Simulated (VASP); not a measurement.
Runs of VASP 6.6.1 on ThB2Ru3. The structure is hexagonal, space group P6/mmm (No. 191). The conventional cell has a = 5.519 Å, b = 5.519 Å, c = 3.010 Å, α = 90.00°, β = 90.00°, γ = 120.00°. Th (site symmetry 6/mmm) has 2 Th at 3.01 Å and 12 Ru at 3.14 Å and 6 B at 3.19 Å as nearest neighbours. Around B (site symmetry -6m2) lie 6 Ru at 2.19 Å. Around Ru (site symmetry mmm) lie 4 B at 2.19 Å. 

```tsv
task	cell	k mesh	cutoff (eV)	gap on the mesh (eV)	pressure (GPa)
relaxation of shape and atoms at fixed volume	relaxed at fixed volume	6 × 6 × 8	600	none	0.3
single point	P6/mmm, 13.29 Å³/atom	6 × 6 × 8	520	none	-0.7
single point	P6/mmm, 13.24 Å³/atom	6 × 6 × 8	520	none	0.3
single point	P6/mmm, 14.8 Å³/atom	4 × 4 × 6	520	none	(a)
```

Alike in all rows: level PBEsol; potentials or basis VASP PAW PBE potentials, release 64 (Th, B, Ru_pv); no spin polarisation; smearing gaussian 0.05 eV.

Question: Estimate the missing entries.

Answer: (a) -21.7.

Caveats: spin-orbit coupling is left out, which moves the levels of the heavy elements; the PAW data sets were made with another functional, which shifts forces and pressure a little (some runs); so large a pressure means that the cell lies far from this level's equilibrium, or that cutoff or potentials fall short (some runs); the potentials were made for another functional, which shifts forces and pressure (some runs).

A k mesh can miss the band edges, and the runs leave out spin-orbit coupling on Ru, Th.

A gap of «none» marks a metal or a gap under the smearing width.

Wall time of the runs with 6 atoms in the input: PBEsol single point (3 runs), 37 s to 2.5 min each; PBEsol cell relaxation, 4.5 min. They ran on one MPI rank of AMD EPYC 9R45 (Zen 5). Launch command: `mpirun -np 1 vasp_std > vasp.out`. This isn't a like-for-like benchmark. The hosts were shared, so the times are rough.
